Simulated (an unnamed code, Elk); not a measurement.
## Core levels of Ra

```yaml
crystal:
  lattice:
    - [-2.57400, 2.57400, 2.57400]
    - [2.57400, -2.57400, 2.57400]
    - [2.57400, 2.57400, -2.57400]
  atoms:
    - { symbol: Ra, position: [0.00000, 0.00000, 0.00000] }
```

The cell is COD entry 1509139, as deposited and not checked against the literature; nothing was relaxed.

Method: Elk 11.2.3 with local patches, DFT, PBE, all-electron APW+lo, Dirac cores, scalar-relativistic bands.

Sampling and basis: a Γ-centred 8×8×8 k mesh, Fermi–Dirac smearing of 0.0272 eV, R·Kmax = 8 on the mean sphere radius, lmax = 10, no spin polarisation; Elk's stock basis has no local orbital for empty d or f shells, so empty levels can lie too high; the unnamed code's LAPW agrees with Elk's plain run of this crystal in finding no gap (where the two part, Elk's levels and gaps are left out).

Levels are Kohn–Sham eigenvalues in eV below the Fermi level. Cores are solved by the Dirac equation on point nuclei, without Breit or QED terms; the bands are scalar-relativistic. These are initial-state values: measured binding energies are usually larger (except deep s levels of the heaviest atoms), while splittings and shifts carry over better.

List the core levels of Ra.

1s 104020.7, 2s 19093.4, 2p1/2 18379.7, 2p3/2 15302.9, 3s 4732.4, 3p1/2 4409.5, 3p3/2 3709.0, 3d3/2 3191.2, 3d5/2 3046.0, 4s 1158.03, 4p1/2 1014.78, 4p3/2 836.46, 4d3/2 606.43, 4d5/2 573.32, 4f5/2 272.23, 4f7/2 264.00, 5s 237.67, 5p1/2 184.47, 5p3/2 145.37.

What are the spin–orbit splittings of the core shells of Ra?

2p 3076.8 eV, 3p 700.5 eV, 3d 145.2 eV, 4p 178.3 eV, 4d 33.1 eV, 4f 8.2 eV, 5p 39.1 eV.

Shifts from these values (positive: deeper below the Fermi level) under changes of the run:

| change | Ra 1s (eV) | Ra 5p3/2 (eV) |
| --- | --- | --- |
| functional LDA | -78.49 | ? |
| volume scaled by 0.97 | -0.06 | -0.06 |
| volume scaled by 1.06 | +0.11 | +0.11 |
| volume scaled by 1.03 | +0.06 | +0.06 |
| functional revPBE | ? | +0.04 |
| volume scaled by 0.9405 | -0.13 | -0.12 |

What belongs in the row "functional LDA", column "Ra 5p3/2 (eV)"?

-0.17.

Fill in "Ra 1s (eV)" for the row "functional revPBE".

+2.31.

Wall-clock: unnamed code, 14 s, on one thread (processor not recorded). The unnamed code was a development build.
